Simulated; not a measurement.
# PRu: further runs on the relaxed cell

The task here is to estimate one member of a computed series from the others.

Computed with an electronic-structure code (DFT PBE, scalar-relativistic, plane waves, PAW, unless a step's input says otherwise).

1 further run of the same task is left out (set aside as unsound or not needed).

### The system as given

The structure is orthorhombic, space group Pnma (No. 62). The conventional cell has a = 5.552 Å, b = 3.157 Å, c = 6.202 Å, α = 90.00°, β = 90.00°, γ = 90.00°. P (site symmetry m) is surrounded by 6 Ru at 2.35 to 2.53 Å. Ru (site symmetry m) has 6 P at 2.35 to 2.53 Å as nearest neighbours.

Coordinates:

```cif
data_structure
_symmetry_space_group_name_H-M 'Pnma'
_symmetry_Int_Tables_number 62
_cell_length_a 5.5516
_cell_length_b 3.1570
_cell_length_c 6.2025
_cell_angle_alpha 90.000
_cell_angle_beta 90.000
_cell_angle_gamma 90.000
_cell_volume 108.71
loop_
_atom_site_label
_atom_site_type_symbol
_atom_site_symmetry_multiplicity
_atom_site_Wyckoff_symbol
_atom_site_fract_x
_atom_site_fract_y
_atom_site_fract_z
_atom_site_occupancy
P1 P 4 c 0.69079 0.25000 0.06414 1
Ru1 Ru 4 c 0.49111 0.25000 0.70632 1
```

It goes back to an entry of the Materials Project.

This cell was relaxed beforehand with the same method: volume 13.59 Å³/atom, gap on the mesh none (metal).

Set-up of the first run:

Input file input.yaml:

```yaml
crystal:
  lattice:
    - [5.5516329231, 0.0, 0.0]
    - [0.0, 3.1570156707, 0.0]
    - [0.0, 0.0, 6.202451594]
  atoms:
    - { symbol: P, position: [0.6907883277, 0.25, 0.064138613] }
    - { symbol: P, position: [0.3092116723, 0.75, 0.935861387] }
    - { symbol: P, position: [0.1907883277, 0.25, 0.435861387] }
    - { symbol: P, position: [0.8092116723, 0.75, 0.564138613] }
    - { symbol: Ru, position: [0.491111512, 0.25, 0.706318661] }
    - { symbol: Ru, position: [0.508888488, 0.75, 0.293681339] }
    - { symbol: Ru, position: [0.991111512, 0.25, 0.793681339] }
    - { symbol: Ru, position: [0.008888488, 0.75, 0.206318661] }
basis:
  ecutwfc: 420
kpoints:
  mp_grid: { grid: [6, 12, 6] }
hamiltonian:
  xc: pbesol
scf:
  occupations: { method: gaussian, width: 0.1 }
output:
  forces: true
  stress: true
  eigenvalues: true
relax:
  adjacent_minimum: "off"
  f_tol: 0.005
  max_steps: 50
  cell: { stress_tol: 0.05 }
```

Started as:

```console
dft run input.yaml --threads 4 --pin off --max-ram 10240MiB --backend cpu --events-out ev --progress --plain --runs-dir out
```

Among the steps run: Relaxing with PBEsol; The cell under PBE+D3(BJ); The cell under LDA.

One of the session's tables, all rows but one given; the rest of the session is left out.

It belongs to the step «Relaxed cells side by side». 

| functional | a (Å) | b (Å) | c (Å) | volume (Å³/atom) |
| --- | --- | --- | --- | --- |
| PBE | 5.552 | 3.157 | 6.202 | 13.59 |
| PBEsol | 5.492 | 3.112 | 6.152 | 13.14 |
| PBE+D3(BJ) | 5.497 | 3.106 | 6.156 | 13.14 |
| LDA | ? | ? | ? | ? |

Q: Estimate the row for LDA from the others.

As computed: a (Å): 5.463; b (Å): 3.100; c (Å): 6.115; volume (Å³/atom): 12.95. In the column «a (Å)» it is the lowest.

Wall-clock times with 8 atoms in the input, where recorded: PBEsol cell relaxation, 79 s; PBE+D3(BJ) cell relaxation, 80 s; PBE cell relaxation, 80 s; LDA cell relaxation, 88 s. They ran on 4 threads of Arm Neoverse V1. Each time covers all that its run computed. The hosts were shared, so the times are rough. The program was a development build.
